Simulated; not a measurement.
# LaZn (Pm-3m): convergence with wavefunction cutoff

Aim: find how far wavefunction cutoff must go before the results for LaZn settle, at PBEsol. This setting moves, with any that are tied to it; all else stays.

Everything below comes from runs of the program. Logs are shortened: lines on timing, memory, paths and dates and some standing lists are left out, and cuts for length are marked.

**1. Starting point**

It takes space group Pm-3m (No. 221, cubic). The conventional cell has a = 3.750 Å, b = 3.750 Å, c = 3.750 Å, α = 90.00°, β = 90.00°, γ = 90.00°. La (site symmetry m-3m) is surrounded by 8 Zn at 3.25 Å. Zn (site symmetry m-3m) has 8 La at 3.25 Å as nearest neighbours.

**2. With wavefunction cutoff 200 eV**

The input, input.yaml:

```yaml
crystal:
  lattice:
    - [3.75, 0.0, 0.0]
    - [0.0, 3.75, 0.0]
    - [0.0, 0.0, 3.75]
  atoms:
    - { symbol: La, position: [0.5, 0.5, 0.5] }
    - { symbol: Zn, position: [0.0, 0.0, 0.0] }
hamiltonian:
  xc: pbesol
  pseudopotentials: { kind: paw }
kpoints:
  mp_grid: { grid: [6, 6, 6] }
scf:
  occupations: { method: gaussian, width: 0.05 }
output:
  forces: true
  stress: true
  eigenvalues: true
basis:
  ecutwfc: "200 eV"
```

Potentials or basis: built-in PAW.

Launch:

```console
$ dft run input.yaml --threads 2 --pin off --max-ram 5632MiB --backend cpu --events-out ev --progress --plain --runs-dir out
```

Wall time 0.51 s (2 threads of Arm Neoverse V2, shared host); peak memory 0.27 GiB.

What came out:

```
Free energy            : -9435.0816 eV
Pressure               : -0.8 GPa
Band gap on the k mesh : none (metal or under the smearing width)
```

**3. With wavefunction cutoff 250 eV**

Edit input.yaml of step 2 so:

```diff
@@ -20,2 +20,2 @@
 basis:
-  ecutwfc: "200 eV"
+  ecutwfc: "250 eV"
```

Potentials or basis: built-in PAW.

Launch:

```console
$ dft run input.yaml --threads 2 --pin off --max-ram 5632MiB --backend cpu --events-out ev --progress --plain --runs-dir out
```

It took 0.53 s on 2 threads of Arm Neoverse V2, shared host; peak memory 0.28 GiB.

Results:

* Free energy: -9441.3219 eV
* Pressure: -2.1 GPa
* Band gap on the k mesh: none (metal or under the smearing width)

**4. With wavefunction cutoff 300 eV**

Edit input.yaml of step 3 so:

```diff
@@ -20,2 +20,2 @@
 basis:
-  ecutwfc: "250 eV"
+  ecutwfc: "300 eV"
```

Launch:

```console
$ dft run input.yaml --threads 2 --pin off --max-ram 5632MiB --backend cpu --events-out ev --progress --plain --runs-dir out
```

It took 0.6 s on 2 threads of Arm Neoverse V2, shared host; peak memory 0.29 GiB.

What came out:

```
Free energy            : -9442.5562 eV
Pressure               : -2.4 GPa
Band gap on the k mesh : none (metal or under the smearing width)
```

**5. With wavefunction cutoff 350 eV**

Edit input.yaml of step 4 so:

```diff
@@ -20,2 +20,2 @@
 basis:
-  ecutwfc: "300 eV"
+  ecutwfc: "350 eV"
```

Launch:

```console
$ dft run input.yaml --threads 2 --pin off --max-ram 5632MiB --backend cpu --events-out ev --progress --plain --runs-dir out
```

Wall time 0.62 s (2 threads of Arm Neoverse V2, shared host); peak memory 0.3 GiB.

Results:

```
Free energy            : -9442.7010 eV
Pressure               : -2.3 GPa
Band gap on the k mesh : none (metal or under the smearing width)
```

**6. With wavefunction cutoff 400 eV**

Edit input.yaml of step 5 so:

```diff
@@ -20,2 +20,2 @@
 basis:
-  ecutwfc: "350 eV"
+  ecutwfc: "400 eV"
```

Potentials or basis: built-in PAW.

Launch:

```console
$ dft run input.yaml --threads 2 --pin off --max-ram 5632MiB --backend cpu --events-out ev --progress --plain --runs-dir out
```

Wall time 0.75 s (2 threads of Arm Neoverse V2, shared host); peak memory 0.31 GiB.

It converged, with:

| Item | Value |
| --- | --- |
| Free energy | -9442.7106 eV |
| Pressure | -2.4 GPa |
| Band gap on the k mesh | none (metal or under the smearing width) |

**7. With wavefunction cutoff 450 eV**

Edit input.yaml of step 6 so:

```diff
@@ -20,2 +20,2 @@
 basis:
-  ecutwfc: "400 eV"
+  ecutwfc: "450 eV"
```

Launch:

```console
$ dft run input.yaml --threads 2 --pin off --max-ram 5632MiB --backend cpu --events-out ev --progress --plain --runs-dir out
```

Run time: 0.81 s. Hardware: 2 threads of Arm Neoverse V2, shared host; peak memory 0.32 GiB.

Results (log left out):

- Free energy: -9442.7117 eV
- Pressure: -2.4 GPa
- Band gap on the k mesh: none (metal or under the smearing width)

**8. With wavefunction cutoff 500 eV**

Edit input.yaml of step 7 so:

```diff
@@ -20,2 +20,2 @@
 basis:
-  ecutwfc: "450 eV"
+  ecutwfc: "500 eV"
```

Launch:

```console
$ dft run input.yaml --threads 2 --pin off --max-ram 5632MiB --backend cpu --events-out ev --progress --plain --runs-dir out
```

It took 0.92 s on 2 threads of Arm Neoverse V2, shared host; peak memory 0.33 GiB.

It converged, with:

* Free energy: -9442.7123 eV
* Pressure: -2.4 GPa
* Band gap on the k mesh: none (metal or under the smearing width)

**9. With wavefunction cutoff 600 eV**

Edit input.yaml of step 8 so:

```diff
@@ -20,2 +20,2 @@
 basis:
-  ecutwfc: "500 eV"
+  ecutwfc: "600 eV"
```

Potentials or basis: built-in PAW.

Launch:

```console
$ dft run input.yaml --threads 2 --pin off --max-ram 5632MiB --backend cpu --events-out ev --progress --plain --runs-dir out
```

Wall time 1.1 s (2 threads of Arm Neoverse V2, shared host); peak memory 0.35 GiB.

The run converged. Its results:

- Free energy: -9442.7125 eV
- Pressure: -2.4 GPa
- Band gap on the k mesh: none (metal or under the smearing width)

**10. With wavefunction cutoff 800 eV**

Edit input.yaml of step 9 so:

```diff
@@ -20,2 +20,2 @@
 basis:
-  ecutwfc: "600 eV"
+  ecutwfc: "800 eV"
```

Potentials or basis: built-in PAW.

Launch:

```console
$ dft run input.yaml --threads 2 --pin off --max-ram 5632MiB --backend cpu --events-out ev --progress --plain --runs-dir out
```

Log:

```text
Warning: RAYON_NUM_THREADS=2 ignored (pool sized by the plan → 2); use --threads N
Engine: dft, aarch64-unknown-linux-gnu
Pseudopotentials: kind: paw
Pseudopotential: La, paw, valence charge 11, recommended cutoff 420 eV (normal), La.paw
Pseudopotential: Zn, paw, valence charge 12, recommended cutoff 420 eV (normal), Zn.paw
Functional definition: PBEsol
  exchange = pbesol_x
  correlation = pbesol_c
Crystal: 2 atoms, lattice volume = 52.734 Å³
Basis set: ecut = 800 eV, 2721 PW (Γ), exchange–correlation on 72×72×72 points (8 copies of the dense FFT grid, shifted against one another)
Bands: 16, of which v1, the nominal top of the filled ones, is band 12 counted from 1 (11 counted from 0)
Symmetry: 48 space group operations
Space group: Pm-3m (ITA 221), of the structure as read, at distance tolerance 3.8e-5 Å
k-points: 20 of 216
Non-local potential: La, projectors of the file, l = 0: 3, l = 1: 2, l = 2: 2, l = 3: 3
Non-local potential: Zn, projectors of the file, l = 0: 2, l = 1: 2, l = 2: 3, l = 3: 1
PAW form: soft (Blöchl's): semilocal exchange-correlation on the pseudo side does not see the compensation charge
PAW frozen core: La, regenerated for the run's functional, and the local potential with it (the file was generated under x = pbe(κ = 0.804, μ = 0.2195149727645171), c = pbe(β = 0.06672455060314922))
PAW frozen core: Zn, regenerated for the run's functional, and the local potential with it (the file was generated under x = pbe(κ = 0.804, μ = 0.2195149727645171), c = pbe(β = 0.06672455060314922))
PAW one-centre angular grid: La, 590 points (default); XC on 64 Gauss nodes
PAW one-centre angular grid: Zn, 590 points (default); XC on 64 Gauss nodes
Initial density: superposition of atomic densities (neutral atoms: chi_scale 0, normalization atom), corrected by the library's trained network
Initial wavefunctions: pseudopotential atomic-orbital guess
Functional: x = pbesol(κ = 0.804, μ = 0.12345679012345678), c = pbesol(β = 0.046)
SCF iter   1: F=—  HF=-9442.715374 eV  |F-HF|=—  |Δ(HF+E_count)|=         —  Δρ=4.27e-3  dr2=6.02e-3  ethr=1.77e-3  ⟨swp⟩=5.5  Hψ=1604  notcnv=0
preconditioner: auto → Resta (q_TF=auto, 2.376 Å⁻¹)  ε∞=6.7  [insulator: Δε(μ)=0.061 eV  Ē_g=9.802 eV  σ=0.050 eV  W_gap=0.61  n_scr=18 (ndim 8)  ℏωp=23.4 eV  f_vac=0.000  D(μ)=3.42/eV (n_scr^D=32)  ε∞_Penn≈6.7]
SCF iter   2: F=—  HF=-9442.713278 eV  |F-HF|=—  |Δ(HF+E_count)|=   2.10e-3  Δρ=1.69e-3  dr2=1.83e-3  ethr=2.62e-5  ⟨swp⟩=2.0  Hψ=775  notcnv=0  defer=6
SCF iter   3: F=—  HF=-9442.712857 eV  |F-HF|=—  |Δ(HF+E_count)|=   4.21e-4  Δρ=1.24e-3  dr2=6.01e-4  ethr=7.94e-6  ⟨swp⟩=2.0  Hψ=465  notcnv=0  defer=6
SCF iter   4: F=—  HF=-9442.712684 eV  |F-HF|=—  |Δ(HF+E_count)|=   1.73e-4  Δρ=1.99e-4  dr2=1.21e-5  ethr=2.61e-6  ⟨swp⟩=2.0  Hψ=476  notcnv=0  defer=6
SCF iter   5: F=—  HF=-9442.712684 eV  |F-HF|=—  |Δ(HF+E_count)|=   5.27e-7  Δρ=4.00e-5  dr2=7.48e-7  ethr=5.24e-8  ⟨swp⟩=2.9  Hψ=547  notcnv=0  defer=6
SCF iter   6: F=-9442.712685 eV  HF=-9442.712685 eV  |F-HF|=9.90e-9  |Δ(HF+E_count)|=   1.35e-7  Δρ=1.03e-5  dr2=3.56e-8  ethr=4.35e-10  ⟨swp⟩=7.2  Hψ=1637  notcnv=0
SCF 1 converged in 6 iterations: F = -9442.712685 eV  dr2 = 3.56e-8
SCF converged after 6 iterations
Free energy (F): -9442.712685 eV
Harris-Foulkes:  -9442.712685 eV  (|F-HF|=9.90e-9)
Internal energy: -9442.708177 eV  (E = F + TS)
E sigma→0 (E₀):  -9442.710431 eV
Entropy (-TS):   -0.004508 eV (-2.254 meV/atom)
Fermi energy:    10.593356 eV
--- Per-component energies (eV) ---
  E_band       = 1.056592
  E_kinetic    = 322.734065
  E_local      = -2093.689949  (includes V_loc(G=0)·N_el)
  E_nonlocal   = 707.809768
  E_hartree    = 859.015037
  E_xc         = -274.089905
  E_vxc        = -199.672952  (∫ρ·V_xc dr)
  E_paw        = -7115.397362  (= ΣΔE_a)
  E_vpaw       = -454.158262  (= ΣTr[D̂ρ^β])
  E_aug_tail   = 0.000018  (compensation charges beyond the density's cutoff)
  E_ewald      = -1850.056713
  E_core_change = 0.966864  (= ΣΔE_core)
  E_smearing   = -0.004508  (= −TS)
  E_closure    = -0.000000  (closes the sum)
  Σ components = -9442.712685   (vs F -9442.712685, Δ=0.00e0)
--- Forces (eV/Å), atoms counted from 1 ---
  atom   1  La     0.00000000    -0.00000000     0.00000000
  atom   2  Zn     0.00000000     0.00000000     0.00000000
  max |Σ_I F_I| component: 6.08e-30 eV/Å
--- Stress (GPa, compression-positive) ---
       -2.381364      -0.000000       0.000000
        0.000000      -2.381364       0.000000
        0.000000       0.000000      -2.381364
  P = ⅓ Tr σ = -2.3814 GPa (-23.814 kbar)
--- Band table (eV; the first three rows and the last of 20) ---
  k-point 0: bands = ["-22.1779", "-5.5198", "-5.5198", "-5.5198", "3.6577", "3.6577", "3.7982", "3.7982", "3.7982", "4.5848", "10.2032", "10.2032", "12.3087", "12.3087", "12.3087", "12.4520"]
  k-point 1: bands = ["-22.1609", "-5.7467", "-5.5009", "-5.5009", "3.6698", "3.7050", "3.7984", "3.7984", "3.8011", "5.0201", "10.3048", "10.3451", "12.0897", "12.2635", "12.2635", "12.4009"]
  k-point 2: bands = ["-22.1265", "-6.1639", "-5.4629", "-5.4629", "3.6940", "3.7944", "3.8000", "3.8000", "3.8069", "6.1207", "9.4556", "10.5462", "12.0128", "12.0128", "12.1983", "12.2646"]
  k-point 19: bands = ["-21.9802", "-6.0887", "-6.0887", "-6.0887", "3.7972", "3.7972", "3.7972", "3.9147", "3.9147", "8.5294", "8.5294", "8.5294", "9.0368", "12.4744", "12.4744", "12.4744"]
```

Run time: 1.5 s. Hardware: 2 threads of Arm Neoverse V2, shared host; peak memory 0.39 GiB.

What came out:

```yaml
Free_energy: -9442.7127 eV
Pressure: -2.4 GPa
Band_gap_on_the_k_mesh: none (metal or under the smearing width)
```

**11. The series at a glance**

```tsv
wavefunction cutoff	energy less the tightest run, at zero smearing (meV/atom)	pressure (GPa)	SCF cycles	CPU time (s)	peak memory (GiB)
200 eV	3815.60	-0.79	8	0.87	0.27
250 eV	695.58	-2.06	7	0.92	0.28
300 eV	78.28	-2.38	7	1	0.29
350 eV	5.83	-2.34	6	1.1	0.3
400 eV	1.05	-2.38	6	1.4	0.31
450 eV	0.47	-2.38	6	1.5	0.32
500 eV	0.21	-2.38	6	1.7	0.33
600 eV	0.11	-2.38	6	2	0.35
800 eV	0.00	-2.38	6	2.9	0.39
```

Against the tightest run, the energy stays within 1 meV/atom from 450 eV on; the pressure stays within 0.1 GPa from 300 eV on. The tightest run that finished is the yardstick and may itself not be fully converged.

Caveats: the PAW data sets come from PBE, with cores solved anew for the run's functional, which leaves a small shift of forces and pressure.
